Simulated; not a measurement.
# SiC (Moissanite 3C) under changes of volume

One of the cells (10.346 Å³/atom); the others are scaled copies at fixed shape and fractional positions:

```
CELL_PARAMETERS angstrom
0.00000 2.17900 2.17900
2.17900 0.00000 2.17900
2.17900 2.17900 0.00000
ATOMIC_POSITIONS crystal
Si 0.00000 0.00000 0.00000
C 0.75000 0.75000 0.75000
```

| Property | Result |
| --- | --- |
| Program | unnamed code |
| Functional | PBE |
| Dispersion | D3(BJ) |
| Potentials or basis | built-in PAW |
| Cutoff | 420 eV (not typed: the program's choice for these potentials) |
| k mesh | 10 × 10 × 10 |
| Occupations | fermi-dirac, width 0.05 eV |
| Spin | no spin polarisation |

```csv
volume (Å³/atom),energy over the lowest point (meV/atom),pressure (GPa),gap on the mesh (eV)
9.725,?,?,?
9.932,8.32,8.2,1.32
10.139,1.09,3.1,1.34
10.346,0.00,-1.4,1.36
10.553,4.51,-5.5,1.38
10.760,14.10,-9.2,1.39
10.967,28.20,-12.6,1.41
```

**Question.** What does the run at 9.725 Å³/atom give?

**Answer.** Energy over the lowest point 22.37 meV/atom; pressure 13.7 GPa; gap on the mesh 1.30 eV.

Worked out: A Birch-Murnaghan fit of order 3 (a polynomial in V^(-2/3)) to the other rows has its minimum at 10.28 Å³/atom with B0 = V·E''(V) = 221 GPa and B' = 4.0. It gives 22.41 meV/atom at 9.725 Å³/atom, against the run's 22.37, and -dE/dV = 13.7 GPa, against 13.7. A straight line through the other rows of the gap, of slope 0.894 eV per unit of ln V, extrapolates to 1.30 eV, against the run's 1.30.

Energies are extrapolated to zero smearing.

A mesh can miss the band edges.

Cost: 7 timed runs behind this (PBE+D3(BJ) single point; inputs of 2 atoms) took 0.49 to 2.5 s of wall time each (median 0.55 s), on 2 threads of Intel Xeon at 2.6 GHz (Ice Lake). Launch command: `dft run input.yaml --threads 2 --pin off --max-ram 5120MiB --backend cpu --events-out ev --progress --plain --runs-dir out`. The hosts were shared, and the program was a development build.
